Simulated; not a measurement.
All numbers below come from DFT PBE, scalar-relativistic, plane waves, PAW. Settings: cutoff 420 eV, Γ-centred meshes no coarser than 0.19 Å⁻¹ for metals and 0.3 Å⁻¹ for insulators (2π included), Gaussian smearing.

Temperature and zero-point effects are left out. Only the structures computed here compete, so a lower one can exist. The k mesh leaves about 4 meV/atom of noise in metals. No run is spin-polarised.

7 distinct structures were compared, and only named types are asked about.

(1) Which is lower for Mg2Sn, the rutile or the Ni2In structure, and by how much?

(2) Which is lower for Mg2Sn, the fluorite or the cubic Laves (C15) structure, and by how much?

(3) Which is lower for Mg2Sn, the Ni2In or the cubic Laves (C15) structure, and by how much?

## Answers

(1) The Ni2In structure, by 143 meV/atom. It takes 23.3 Å³/atom against 30.7.

(2) The fluorite structure, by 208 meV/atom. It takes 26.4 Å³/atom against 24.2.

(3) The Ni2In structure, by 134 meV/atom. It takes 23.3 Å³/atom against 24.2.

Time and hardware: 12 of the runs behind this (PBE cell relaxation; inputs of 2 to 6 atoms) took 8.3 s to 4.5 min of wall time each (median 26 s), on 1 to 4 threads of various AMD EPYC, Arm Neoverse and Intel Xeon processors (where recorded). Some hosts were shared, so the times are rough. The program was a development build.
